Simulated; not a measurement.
Magnetic orders of CaRhO3

All numbers below come from DFT r2SCAN, scalar-relativistic, plane waves, PAW.

```
CELL_PARAMETERS angstrom
3.95421 0.00000 0.00000
0.00000 3.95421 0.00000
0.00000 0.00000 3.95421
ATOMIC_POSITIONS crystal
Ca 0.00000 0.00000 0.00000
Rh 0.50000 0.50000 0.50000
O 0.50000 0.50000 0.00000
O 0.50000 0.00000 0.50000
O 0.00000 0.50000 0.50000
```

| Item | Value |
| --- | --- |
| plane-wave cutoff | 500 eV |
| Γ-centred k-mesh | 10×10×10 |
| occupation rule | Gaussian smearing, 0.1 eV |
| list of starting moments (μB, in atom order) | 0 1 0 0 0 |
| check for lower electronic states after the SCF | off |

All runs keep this geometry, which isn't relaxed for the lowest state (largest force there 0.000 eV/Å, pressure -8.3 GPa) and needn't be a stable compound; relaxing each order can shift differences of a few meV. A propagation vector, in units of the reciprocal vectors, doubles the cell, which takes an equally dense mesh. r2SCAN tends to overstate moments in metals, so a weak moment here may be absent in the real material. Site moments are spin moments in atom-centred spheres that scale with the neighbour distance. The states are those that the runs reached from these starts; a lower one can exist.

Task: Order the starts by the energy of the state that they reach, lowest first.
A. ferromagnetic
B. no spin
C. antiferromagnetic, doubled cell, propagation vector (0, 0, 1/2)

Result: A (0.00 meV/atom), C (8.69 meV/atom), B (27.6 meV/atom).

```json
{"start": "no spin", "ends": "non-magnetic", "energy above lowest (meV/atom)": "27.6", "site moments (μB)": "none over 0.05", "gap on mesh (eV)": "metal", "P (GPa)": "-9.2"}
{"start": "ferromagnetic", "ends": "ferromagnetic", "energy above lowest (meV/atom)": "0.00", "site moments (μB)": "Rh +0.70, O +0.13 (×3)", "gap on mesh (eV)": "metal", "P (GPa)": "-8.3"}
{"start": "antiferromagnetic, doubled cell, propagation vector (0, 0, 1/2)", "ends": "antiferromagnetic", "energy above lowest (meV/atom)": "8.69", "site moments (μB)": "Rh +0.64, O +0.16 (×2), Rh -0.64, O -0.16 (×2)", "gap on mesh (eV)": "metal", "P (GPa)": "-8.2"}
```

Symmetry holds off the tilts and polar distortions that many cubic perovskites undergo.

Cost: 3 runs of about 3.6 core-minutes in all, on Arm Neoverse V1 (shared hosts).